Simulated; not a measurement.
**LiBr under changes of volume**

One of the cells (20.812 Å³/atom); the others are scaled copies at fixed shape and fractional positions:

```
Br Li
1.0
     0.00000    2.75065    2.75065
     2.75065    0.00000    2.75065
     2.75065    2.75065    0.00000
Br Li
1 1
Direct
  0.50000 0.50000 0.50000
  0.00000 0.00000 0.00000
```

- Program: an electronic-structure code
- Functional: PBE
- Potentials or basis: all-electron LAPW, scalar-relativistic
- Cutoff: 156 eV (chosen from the basis error)
- Basis error allowed: 0.0005 eV/atom
- k mesh: 8 × 8 × 8
- Occupations: fermi-dirac, width 0.05 eV
- Spin: no spin polarisation

```tsv
volume (Å³/atom)	energy over the lowest point (meV/atom)	pressure (GPa)	gap on the mesh (eV)
19.563	7.91	2.0	5.22
19.979	3.64	1.3	5.12
20.395	1.06	0.7	5.03
20.812	0.00	0.1	4.94
21.228	0.30	-0.4	4.85
21.644	?	?	?
22.060	4.48	-1.2	4.70
```

Question: What does the run at 21.644 Å³/atom give?

Answer: Energy over the lowest point 1.84 meV/atom; pressure -0.8 GPa; gap on the mesh 4.77 eV.

Worked out: A Birch-Murnaghan fit of order 3 (a polynomial in V^(-2/3)) to the other rows has its minimum at 20.92 Å³/atom with B0 = V·E''(V) = 26 GPa and B' = 4.3. It gives 1.84 meV/atom at 21.644 Å³/atom, against the run's 1.84, and -dE/dV = -0.8 GPa, against -0.8. A straight line through the other rows of the gap, of slope -4.34 eV per unit of ln V (its deformation potential), gives 4.77 eV, against the run's 4.77.

Energies are extrapolated to zero smearing.

Spin-orbit coupling on Br is left out.

Time and hardware: 7 timed runs behind this (PBE single point; inputs of 2 atoms) took 3 to 3.9 s of wall time each (median 3.3 s), on one thread of Intel Xeon Platinum 8375C (Ice Lake). Launch command: `dft run input.yaml --threads 1 --pin off --max-ram 2560MiB --backend cpu --events-out ev --progress --plain --runs-dir out`. The hosts were shared with other jobs. The program was a development build.
